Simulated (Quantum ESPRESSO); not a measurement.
Runs of Quantum ESPRESSO 7.5 on BaO. The structure is cubic, space group Fm-3m (No. 225). The conventional cell has a = 5.500 Å, b = 5.500 Å, c = 5.500 Å, α = 90.00°, β = 90.00°, γ = 90.00°. Ba (site symmetry m-3m) has 6 O at 2.75 Å as nearest neighbours. Around O (site symmetry m-3m) lie 6 Ba at 2.75 Å. 

```csv
level,potentials or basis,form of the LDA correlation,pressure (GPa)
AM05,PseudoDojo 0.4.1 SR PBE standard,-,1.4
BLYP,PseudoDojo 0.4.1 SR PBE standard,-,7.2
WC,PseudoDojo 0.4.1 SR PBE standard,-,0.5
PBEsol,PseudoDojo 0.4.1 SR PBEsol standard,-,(a)
LDA,PseudoDojo 0.4.1 SR LDA standard,PW92,(b)
```

Alike in all rows: task dielectric tensor; no spin polarisation; cell as given; k mesh 6 × 6 × 6, shifted; cutoff (eV) 1143; smearing fermi-dirac 0.05 eV.

**Question.** Estimate the missing entries.

**Answer.** (a) 0.3; (b) -2.1.

Caveats: this release of the barium file is off; the potentials were made for another functional, which shifts forces and pressure (some runs); the cell is more than 3 GPa from zero pressure, which shifts response properties (some runs).

Runs at the PBE level aren't shown here.

Time and hardware: 5 timed runs behind this (inputs of 2 atoms) took 2.5 to 3.7 min of wall time each (median 2.9 min), on one thread of AMD EPYC 7R43 (Zen 3). The hosts were shared with other jobs.
